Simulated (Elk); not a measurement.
## BAs at several volumes, all electrons

```xyz
2
Lattice="0.0000 2.4096 2.4096 2.4096 0.0000 2.4096 2.4096 2.4096 0.0000" Properties=species:S:1:pos:R:3 pbc="T T T"
B     3.6144    3.6144    3.6144
As    0.0000    0.0000    0.0000
```

Atom numbers follow the list: B1, As2.

The conventional cell has a = 4.819 Å, b = 4.819 Å, c = 4.819 Å, α = 90.00°, β = 90.00°, γ = 90.00°. Around B (atom 1) lie 4 As at 2.09 Å. Around As (atom 2) lie 4 B at 2.09 Å.

Structure from Materials Project entry mp-10044 (possibly hypothetical), not relaxed further.

These are results of DFT, PBE, all-electron APW+lo, Dirac cores, scalar-relativistic bands (Elk 11.2.3 with local patches), not measurements.

Settings: a Γ-centred 9×9×9 k mesh, Fermi–Dirac smearing of 0.0272 eV, R·Kmax = 8 on the mean sphere radius, lmax = 10, no spin polarisation; no run of a second program bears this one out, and levels, gaps and moments can depend on Elk's basis and start.

Sphere radii are held at B 1.55, As 2.06 bohr in all runs.

```
             run  gap on the k mesh (eV)  sphere charge B1 (e)  sphere charge As2 (e)
V/V(cell) = 0.98                    1.24                     ?                 30.643
   V/V(cell) = 1                    1.27                     ?                 30.625
V/V(cell) = 1.02                    1.29                 3.344                 30.609
V/V(cell) = 1.04                    1.30                 3.328                 30.593
```

What belongs in the row "V/V(cell) = 1", column "sphere charge B1 (e)"?

3.361.

Fill in "sphere charge B1 (e)" for the row "V/V(cell) = 0.98".

3.379.

Run times: 4 timed runs behind this (inputs of 2 atoms) took 41 to 75 s of wall time each, on one thread (processor not recorded). Launch command of the longest: `OMP_NUM_THREADS=1 elk`.
